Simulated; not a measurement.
EuCd2Sb2:

```xyz
5
Lattice="4.7439 0.0000 0.0000 -2.3720 4.1084 0.0000 0.0000 0.0000 7.7045" Properties=species:S:1:pos:R:3 pbc="T T T"
Eu    0.0000    0.0000    0.0000
Sb    0.0000    2.7389    1.8921
Sb    2.3720    1.3695    5.8124
Cd    0.0000    2.7389    4.8900
Cd    2.3720    1.3695    2.8145
```

The cell is a database's computed one.

```yaml
Program: an electronic-structure code
Task: relaxation of cell and atoms
Functional: PBEsol
Potentials_or_basis: built-in PAW
Cutoff: "420 eV (not typed: the program's choice for these potentials)"
k_mesh: 7 × 7 × 4
Occupations: fermi-dirac, width 0.05 eV
Spin: collinear spin, ferromagnetic start
Starting_moments: "[7.0, 0.0, 0.0, 0.0, 0.0] μB"
```

At the start: volume 30.03 Å³/atom.

Q: Where does the relaxation end?

A: It ends after 5 steps and the volume is 28.44 Å³/atom (-5.3 %); space group P-3m1 (No. 164, to 0.05 Å); moment 6.96 μB per cell.

The path:
```
step  energy change (eV)  largest force (eV/Å)  volume (Å³)
   1              0.0000                0.0179       150.16
   2             -0.0596                0.0617       141.11
   3             -0.0634                0.0288       142.18
   4             -0.0636                0.0041       142.18
   5             -0.0612                0.0041       142.18
```

Final structure:
```cif
data_structure
_symmetry_space_group_name_H-M 'P 1'
_symmetry_Int_Tables_number 1
_cell_length_a 4.6991
_cell_length_b 4.6991
_cell_length_c 7.4351
_cell_angle_alpha 90.000
_cell_angle_beta 90.000
_cell_angle_gamma 120.000
_cell_volume 142.18
loop_
_atom_site_label
_atom_site_type_symbol
_atom_site_fract_x
_atom_site_fract_y
_atom_site_fract_z
_atom_site_occupancy
Eu1 Eu 0.00000 0.00000 0.00000 1
Sb1 Sb 0.33333 0.66667 0.24041 1
Sb2 Sb 0.66667 0.33333 0.75959 1
Cd1 Cd 0.33333 0.66667 0.63706 1
Cd2 Cd 0.66667 0.33333 0.36294 1
```

Caveat: the plane-wave basis is chosen anew once the cell has moved, so the energies of steps on either side of that aren't comparable; a cell with one magnetic atom can't hold antiferromagnetic order, which such compounds often take; without U or exact exchange the f levels are misplaced, which can close gaps and shift moments and volumes; the PAW data sets come from PBE, with cores solved anew for the run's functional, which leaves a small shift of forces and pressure.

A run of the PBEsol cell relaxation behind this (5 atoms in its input) took 2.3 min of wall time on one thread of Intel Xeon at 2.3 GHz, with a peak memory of 0.72 GiB. Command: `dft run input.yaml --threads 1 --pin off --max-ram 3584MiB --backend cpu --events-out ev --progress --plain --runs-dir out`. The host was shared, and the program was a development build.
